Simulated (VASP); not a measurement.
Runs of VASP 6.6.1 on SiC (Moissanite 3C). Symmetry: F-43m, No. 216, cubic system. The conventional cell has a = 4.358 Å, b = 4.358 Å, c = 4.358 Å, α = 90.00°, β = 90.00°, γ = 90.00°. Si (site symmetry -43m) has 4 C at 1.89 Å as nearest neighbours. C (site symmetry -43m) has 4 Si at 1.89 Å as nearest neighbours. 

| task | level | potentials or basis | cell | k mesh | cutoff (eV) | grid for exact exchange (PRECFOCK) | exchange at q = 0 | mesh quality | gap on the mesh (eV) | pressure (GPa) | relaxed volume (Å³/atom) |
| --- | --- | --- | --- | --- | --- | --- | --- | --- | --- | --- | --- |
| relaxation of cell and atoms | B3LYP | VASP PAW PBE potentials, release 64 (Si, C) | relaxed | 5 × 5 × 5 | 600 | Fast | truncated | coarse | 3.49 | 0.0 | 10.48 |
| band structure | BLYP | VASP PAW PBE potentials, release 64 (Si, C) | as given | 10 × 10 × 10 | 520 | - | - | not flagged | (b) | - | - |
| relaxation of cell and atoms | revPBE | VASP PAW PBE potentials, release 64 (Si, C) | relaxed | 10 × 10 × 10 | 600 | - | - | not flagged | 1.38 | 0.0 | 10.60 |
| relaxation of cell and atoms | PBE | VASP PAW PBE potentials, release 64 (Si, C_s) | relaxed | 10 × 10 × 10 | 480 | - | - | not flagged | 1.38 | 0.0 | 10.49 |
| relaxation of cell and atoms | RPBE+D3 | VASP PAW PBE potentials, release 64 (Si, C) | relaxed | 10 × 10 × 10 | 600 | - | - | not flagged | 1.37 | 0.0 | (a) |

Alike in all rows: no spin polarisation; smearing fermi-dirac 0.05 eV.

Problem. Fill in the values left out.

Solution. (a) 10.43; (b) 1.70.

Caveats: some runs use coarse meshes; the PAW data sets were made with another functional, which shifts forces and pressure a little (some runs); an odd mesh through Γ misses points on the zone boundary, where band edges often lie (some runs).

Not every run made on this cell is shown here.

Wall times with 2 atoms in the input: PBE cell relaxation, 11 s; revPBE cell relaxation, 11 s; BLYP band structure, 20 s; RPBE+D3 cell relaxation, 27 s; B3LYP cell relaxation, 75 s. They ran on one MPI rank of various Intel Xeon processors. Launch command: `mpirun -np 1 vasp_std > vasp.out`. The times give a sense of scale, and aren't a controlled comparison. The hosts were shared, so the times are rough.
